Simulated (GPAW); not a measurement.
Crystal: PrO.

```xyz
2
Lattice="0.0000 2.5394 2.5394 2.5394 0.0000 2.5394 2.5394 2.5394 0.0000" Properties=species:S:1:pos:R:3 pbc="T T T"
Pr    0.0000    0.0000    0.0000
O     2.5394    2.5394    2.5394
```

The cell comes from a database or a generator and needn't be the stable form of this composition.

| Quantity | Value |
| --- | --- |
| Program | GPAW 26.7.0 |
| Task | single point |
| Functional | PBE |
| Potentials or basis | GPAW PAW data sets (gpaw-data 1.2.1) |
| Cutoff | 800 eV |
| Basis | pw |
| k mesh | 9 × 9 × 9 |
| Occupations | fermi-dirac, width 0.05 eV |
| Spin | collinear spin, ferromagnetic start |
| Starting moments | [2.0, 0.0] μB |

On this cell: pressure -4.9 GPa; largest force zero by symmetry; net moment 2.35 μB per cell; site moments Pr +2.06; O -0.05 μB; band gap on the k mesh none (metal or under the smearing width).

The same run follows on a disturbed copy (atoms moved at random, drawn with an rms of 0.05 Å):

```
CELL_PARAMETERS angstrom
0.00000 2.53937 2.53937
2.53937 0.00000 2.53937
2.53937 2.53937 0.00000
ATOMIC_POSITIONS crystal
Pr 0.01074 0.99265 0.01156
O 0.50782 0.49446 0.48979
```

**Question.** What changes?

**Answer.** The energy (extrapolated to zero smearing) moves by +7.8 meV/atom; pressure -4.6 GPa; largest force 0.387 eV/Å; net moment 2.36 μB per cell; site moments Pr +2.06; O -0.05 μB; band gap on the k mesh none (metal or under the smearing width).

Forces on the atoms (eV/Å):
```
Pr  -0.243 -0.301 -0.013
O    0.243  0.301  0.014
```

Stress tensor (GPa, compression positive):
```
-4.55 -0.03  0.00
-0.03 -4.48  0.00
 0.00  0.00 -4.68
```

Caveats: one-centre terms of the f shell are cut off; the magnetic or orbital state may not be the lowest; spin-orbit coupling is left out, which moves the levels of the heavy elements; without U or exact exchange the f levels are misplaced, which can close gaps and shift moments and volumes.

Of two timed runs behind this (PBE single point; inputs of 2 atoms), the shorter took 38 s of wall time and the longer 16 min, on one thread of AMD EPYC 9R45 (Zen 5) or Arm Neoverse V2. The hosts were shared with other jobs, which can slow a run.
